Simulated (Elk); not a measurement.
Crystal: RbCl.

```
CELL_PARAMETERS angstrom
0.00000 3.27400 3.27400
3.27400 0.00000 3.27400
3.27400 3.27400 0.00000
ATOMIC_POSITIONS crystal
Rb 0.00000 0.00000 0.00000
Cl 0.50000 0.50000 0.50000
```

Base run:

| Property | Result |
| --- | --- |
| Program | Elk 11.2.3 (patched build) |
| Functional | TB-mBJ |
| Potentials or basis | APW+lo |
| rgkmax | 8 |
| k mesh | 7 × 7 × 7 |
| Occupations | fermi-dirac, width 0.05 eV |
| Spin | no spin polarisation |

Its results: band gap on the k mesh 8.04 eV, direct.

**Question.** The run is repeated on the same cell with these changes: functional from TB-mBJ to LDA. What comes out?

**Answer.** Band gap on the k mesh 4.60 eV, direct.

Caveats: this is a model potential without an energy functional, so only levels have meaning (some runs).

Timing: of two timed runs behind this (inputs of 2 atoms), the shorter needed 11 s of wall time and the longer 35 s, on 2 threads of Arm Neoverse V2. The hosts were shared with other jobs.
